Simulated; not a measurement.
CdAg

```
CELL_PARAMETERS angstrom
3.33000 0.00000 0.00000
0.00000 3.33000 0.00000
0.00000 0.00000 3.33000
ATOMIC_POSITIONS crystal
Cd 0.50000 0.50000 0.50000
Ag 0.00000 0.00000 0.00000
```

Atom numbers follow the list: Cd1, Ag2.

The cell is COD entry 9008796, as deposited and not checked against the literature; nothing was relaxed.

Levels of theory: DFT, PBE, all-electron LAPW, scalar-relativistic; DFT, PBE, PAW with the program's default frozen-core files, scalar-relativistic.

For LAPW: a Γ-centred 12×12×12 k mesh, Fermi–Dirac smearing of 0.05 eV, basis error target 0.25 meV/atom, no spin polarisation. PAW takes a cutoff of 420 eV at this cell. The runs share mesh, smearing and spin set-up. Values come from LAPW unless marked.

```json
{
 "Band gap": "none: with an odd electron count and no spin polarisation the bands can't all be full, a metal in this set-up (spin order or a larger cell could open a gap)",
 "Volume per atom": "124.6 bohr³"
}
```

Predict this quantity. Löwdin charges (with 0.63 e of the cell spilling out of the atomic basis, so their sizes and signs hang on that basis).

Cd1 0.74, Ag2 -0.12 e.

Give the computed value. Bader charges (from the PAW run).

Cd1 +0.24, Ag2 -0.24 e.

Predict this quantity. Pressure at this cell.

4.41 GPa.

Predict this quantity. Density of states at the Fermi level (0.2 eV bin).

0.53 states/eV per cell.

Run times: of two timed runs behind this (inputs of 2 atoms), the shorter took 13 s of wall time and the longer 44 s, on one thread (processor not recorded). The program was a development build.
